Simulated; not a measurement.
VO2: equation of state with LDA

The system is VO2.

```xyz
3
Lattice="2.5121 -1.5336 0.0000 2.5121 1.5336 0.0000 -1.5529 0.0000 4.8032" Properties=species:S:1:pos:R:3 pbc="T T T"
V     0.0000    0.0000    0.0000
O     0.0740    0.0000    3.8374
O     3.3972    0.0000    0.9658
```

The cell comes from a database or a generator and needn't be the stable form of this composition.

| Quantity | Value |
| --- | --- |
| Program | unnamed code |
| Task | equation of state |
| Functional | LDA |
| Potentials or basis | all-electron LAPW, scalar-relativistic |
| Basis error allowed | 0.002 eV/atom |
| k mesh | 10 × 10 × 6 |
| Occupations | fermi-dirac, width 0.05 eV |
| Spin | collinear spin, ferromagnetic start |
| Starting moments | [2.0, 0.0, 0.0] μB |

```
Equilibrium volume                        : 11.15 Å³/atom (rough: see the caveat)
Bulk modulus at fixed shape and positions : 225 GPa (rough)
```

Energy against volume, from the lowest point:
```csv
volume (Å³/atom),energy (meV/atom)
11.596,0.00
11.843,15.53
12.090,36.53
12.336,62.38
12.583,92.54
12.830,126.51
13.077,163.86
```

All runs of the series together: 2.6 min on 4 threads of Intel(R) Xeon(R) Platinum 8488C (Sapphire Rapids), on a shared host.

Caveat: the minimum lies near or beyond the end of the volumes run; the cell was scaled at fixed shape and fractional positions, which overstates the stiffness of a crystal with free parameters, most of all of layers and chains.
